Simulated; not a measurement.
# MnPt3: the effect of functional

The system is MnPt3.

```xyz
4
Lattice="3.8473 0.0000 0.0000 0.0000 3.8473 0.0000 0.0000 0.0000 3.8473" Properties=species:S:1:pos:R:3 pbc="T T T"
Pt    1.9236    1.9236    0.0000
Pt    1.9236    0.0000    1.9236
Pt    0.0000    1.9236    1.9236
Mn    0.0000    0.0000    0.0000
```

The cell isn't the ideal one: volume scaled by 0.96.

Alike in all runs:

- Program: an electronic-structure code
- Task: single point
- Potentials or basis: built-in PAW
- k mesh: 7 × 7 × 7
- Occupations: fermi-dirac, width 0.05 eV
- Spin: collinear spin, ferromagnetic start
- Starting moments: [0.0, 0.0, 0.0, 4.0] μB

```csv
functional,cutoff,pressure (GPa),moment (μB)
LDA,420 eV (not typed: the program's choice for these potentials),-0.9,4.12
PBEsol,420 eV (not typed: the program's choice for these potentials),?,?
r2SCAN,500 eV (not typed: the program's choice for these potentials),12.1,4.39
```

Problem. What does the run with functional PBEsol give?

Solution. Pressure 5.4 GPa; moment 4.19 μB.

Caveats: the PAW data sets come from PBE, with cores solved anew for the run's functional, which leaves a small shift of forces and pressure; the magnetic or orbital state may not be the lowest (some runs).

Wall times with 4 atoms in the input: PBEsol single point, 7 s; LDA single point, 7.1 s; r2SCAN single point, 18 s. They ran on one thread of Intel Xeon at 2.3 GHz. Launch command: `dft run input.yaml --threads 1 --pin off --max-ram 3584MiB --backend cpu --events-out ev --progress --plain --runs-dir out`. This isn't a like-for-like benchmark. The hosts were shared, and the program was a development build.
